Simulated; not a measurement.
The following input was run with an electronic-structure code.

```yaml
crystal:
  lattice:
    - [3.2073134788, 0.0, 0.0]
    - [0.0, 3.2073134788, 0.0]
    - [0.0, 0.0, 3.2073134788]
  atoms:
    - { symbol: Cd, position: [0.5, 0.5, 0.5] }
    - { symbol: Ag, position: [0.0, 0.0, 0.0] }
basis:
  ecutwfc: 420
kpoints:
  mp_grid: { grid: [12, 12, 12] }
hamiltonian:
  xc: pbesol
scf:
  occupations: { method: gaussian, width: 0.1 }
output:
  forces: true
  stress: true
  eigenvalues: true
```

Command:
```bash
dft run input.yaml --threads 1 --pin off --max-ram 2560MiB --backend cpu --events-out ev --progress --plain --runs-dir out
```

The calculation used an electronic-structure code, DFT PBEsol, scalar-relativistic, plane waves, PAW.

From the run's log, abridged:

```
Pseudopotentials: kind: paw
Pseudopotential: Cd, paw, valence charge 20, recommended cutoff 420 eV (normal)
Pseudopotential: Ag, paw, valence charge 19, recommended cutoff 420 eV (normal)
Functional definition: PBEsol
Crystal: 2 atoms, lattice volume = 32.993 Å³
Basis set: ecut = 420 eV, 619 PW (Γ), exchange–correlation on 48×48×48 points (8 copies of the dense FFT grid, shifted against one another)
Bands: 24, of which v1, the nominal top of the filled ones, is band 20 counted from 1 (19 counted from 0)
Symmetry: 48 space group operations
Space group: Pm-3m (ITA 221), of the structure as read, at distance tolerance 3.2e-5 Å
k-points: 84 of 1728
Initial density: superposition of atomic densities (neutral atoms: chi_scale 0, normalization atom), corrected by the library's trained network
Initial wavefunctions: pseudopotential atomic-orbital guess
Functional: x = pbesol(κ = 0.804, μ = 0.12345679), c = pbesol(β = 0.046)
SCF iter   1: F=—  HF=-15706.361816 eV  |F-HF|=—  |Δ(HF+E_count)|=         —  Δρ=7.35e-3  dr2=1.36e-2  ethr=1.77e-3  ⟨swp⟩=5.1  Hψ=7629  notcnv=0
SCF iter   2: F=—  HF=-15706.358096 eV  |F-HF|=—  |Δ(HF+E_count)|=   3.72e-3  Δρ=2.17e-3  dr2=1.04e-3  ethr=3.49e-5  ⟨swp⟩=2.6  Hψ=3895  notcnv=0
SCF iter   3: F=—  HF=-15706.357847 eV  |F-HF|=—  |Δ(HF+E_count)|=   2.49e-4  Δρ=7.29e-4  dr2=6.16e-5  ethr=2.67e-6  ⟨swp⟩=2.3  Hψ=2989  notcnv=0  defer=2
SCF iter   4: F=—  HF=-15706.357838 eV  |F-HF|=—  |Δ(HF+E_count)|=   8.34e-6  Δρ=1.03e-4  dr2=2.20e-6  ethr=1.58e-7  ⟨swp⟩=2.9  Hψ=3823  notcnv=0  defer=2
SCF iter   5: F=—  HF=-15706.357838 eV  |F-HF|=—  |Δ(HF+E_count)|=   1.34e-7  Δρ=2.91e-5  dr2=1.29e-7  ethr=5.64e-9  ⟨swp⟩=2.5  Hψ=3207  notcnv=0  defer=2
SCF iter   6: F=-15706.357838 eV  HF=-15706.357838 eV  |F-HF|=4.05e-9  |Δ(HF+E_count)|=   1.15e-9  Δρ=6.42e-6  dr2=1.07e-8  ethr=2.56e-10  ⟨swp⟩=5.2  Hψ=6531  notcnv=0
SCF 1 converged in 6 iterations: F = -15706.357838 eV  dr2 = 1.07e-8
SCF converged after 6 iterations
Free energy (F): -15706.357838 eV
Harris-Foulkes:  -15706.357838 eV  (|F-HF|=4.05e-9)
Internal energy: -15706.354910 eV  (E = F + TS)
E sigma→0 (E₀):  -15706.356374 eV
Entropy (-TS):   -0.002929 eV (-1.464 meV/atom)
Fermi energy:    19.199398 eV
--- Per-component energies (eV) ---
  E_band       = -519.408969
  E_kinetic    = 1035.342065
  E_local      = -4606.716781  (includes V_loc(G=0)·N_el)
  E_nonlocal   = 116.973784
  E_hartree    = 2170.605649
  E_xc         = -361.915146
  E_vxc        = -459.147998  (∫ρ·V_xc dr)
  E_paw        = -7846.194137  (= ΣΔE_a)
  E_vpaw       = -947.077359  (= ΣTr[D̂ρ^β])
  E_aug_tail   = 0.000298  (compensation charges beyond the density's cutoff)
  E_ewald      = -6215.115340
  E_core_change = 0.664699  (= ΣΔE_core)
  E_smearing   = -0.002929  (= −TS)
--- Forces (eV/Å), atoms counted from 1 ---
  atom   1  Cd     0.00000000     0.00000000     0.00000000
  atom   2  Ag     0.00000000     0.00000000     0.00000000
--- Stress (GPa, compression-positive) ---
       11.838861       0.000000       0.000000
        0.000000      11.838861       0.000000
        0.000000       0.000000      11.838861
  P = ⅓ Tr σ = 11.8389 GPa (118.389 kbar)
--- Band table (eV; the first three rows and the last of 84) ---
  k-point 0: bands = ["-83.7481", "-73.4930", "-44.8265", "-44.8265", "-44.8265", "-36.9849", "-36.9849", "-36.9849", "9.3285", "9.3285", "9.4755", "10.2873", "10.2873", "10.2873", "13.6718", "13.6718", "14.7339", "14.7339", "14.7339", "24.4161", "24.4161", "24.4161", "30.3137", "30.8733"]
  k-point 1: bands = ["-83.7481", "-73.4929", "-44.8275", "-44.8265", "-44.8265", "-36.9867", "-36.9849", "-36.9849", "9.3504", "9.3738", "9.5959", "10.2775", "10.2775", "10.2996", "13.6464", "13.6984", "14.6650", "14.6650", "14.7164", "23.5779", "24.6387", "24.6387", "30.5062", "30.8834"]
  k-point 2: bands = ["-83.7480", "-73.4927", "-44.8300", "-44.8262", "-44.8262", "-36.9914", "-36.9847", "-36.9847", "9.4115", "9.4890", "9.9622", "10.2511", "10.2511", "10.3338", "13.5753", "13.7734", "14.4855", "14.4855", "14.6682", "21.8666", "25.2780", "25.2780", "30.5126", "30.9154"]
  k-point 83: bands = ["-83.7463", "-73.4896", "-44.8380", "-44.8380", "-44.8380", "-37.0063", "-37.0063", "-37.0063", "9.6754", "9.6754", "9.6754", "10.8435", "10.8435", "12.8557", "12.8557", "12.8557", "15.0195", "15.0195", "22.1453", "23.6429", "23.6429", "23.6429", "23.9017", "23.9017"]
```

The calculation finished and met its thresholds.

It took 3.3 s on 1 thread of Arm Neoverse V1, on a shared host, peak memory 0.34 GiB.